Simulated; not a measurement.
Here is a calculation.

The input input.yaml:

```yaml
crystal:
  lattice:
    - [7.298, 0.0, 0.0]
    - [-3.649, 6.3202533968, 0.0]
    - [0.0, 0.0, 3.899]
  atoms:
    - { symbol: W, position: [0.0, 0.5, 0.0] }
    - { symbol: W, position: [0.5, 0.5, 0.0] }
    - { symbol: W, position: [0.5, 0.0, 0.0] }
    - { symbol: O, position: [0.424, 0.212, 0.0] }
    - { symbol: O, position: [0.212, 0.788, 0.0] }
    - { symbol: O, position: [0.788, 0.576, 0.0] }
    - { symbol: O, position: [0.576, 0.788, 0.0] }
    - { symbol: O, position: [0.788, 0.212, 0.0] }
    - { symbol: O, position: [0.212, 0.424, 0.0] }
    - { symbol: O, position: [0.0, 0.5, 0.5] }
    - { symbol: O, position: [0.5, 0.5, 0.5] }
    - { symbol: O, position: [0.5, 0.0, 0.5] }
hamiltonian:
  xc: revpbe
  pseudopotentials: { kind: paw }
kpoints:
  mp_grid: { grid: [3, 3, 5] }
scf:
  occupations: { method: fermi_dirac, width: 0.05 }
output:
  forces: true
  stress: true
  eigenvalues: true
relax:
  f_tol: 0.01
  max_steps: 40
  cell: { stress_tol: 0.05 }
```

Potentials or basis: built-in PAW.

Command:

```sh
$ dft run input.yaml --threads 4 --pin off --max-ram 11264MiB --backend cpu --events-out ev --progress --plain --runs-dir out
```

Predict the space group after relaxing (to 0.05 Å).

P6/mmm (No. 191).

What does it give for the relaxed cell?

a = 7.468 Å, b = 7.468 Å, c = 3.840 Å, α = 90.00°, β = 90.00°, γ = 120.00°.

The path:
| step | energy change (eV) | largest force (eV/Å) | volume (Å³) |
| --- | --- | --- | --- |
| 1 | 0.0000 | 0.1779 | 179.84 |
| 2 | -0.3058 | 0.0978 | 185.88 |
| 3 | -0.3127 | 0.0024 | 185.24 |
| 4 | -0.3388 | 0.0027 | 185.24 |
| 5 | -0.3384 | 0.0014 | 185.46 |
| 6 | -0.3391 | 0.0014 | 185.46 |

Caveat: odd divisions of the mesh miss points on the zone boundary, where band edges often lie, so the gap on the mesh can be too wide; the plane-wave basis is chosen anew once the cell has moved, so the energies of steps on either side of that aren't comparable; spin-orbit coupling is left out, which moves the levels of the heavy elements; the PAW data sets come from PBE, with cores solved anew for the run's functional, which leaves a small shift of forces and pressure. Zero-point motion and thermal expansion aren't in these numbers.

Time and hardware: a run of the revPBE cell relaxation behind this (12 atoms in its input) took 13 s (wall time) on 4 threads of Arm Neoverse V2, with a peak memory of 0.58 GiB. The host was shared, and the program was a development build.
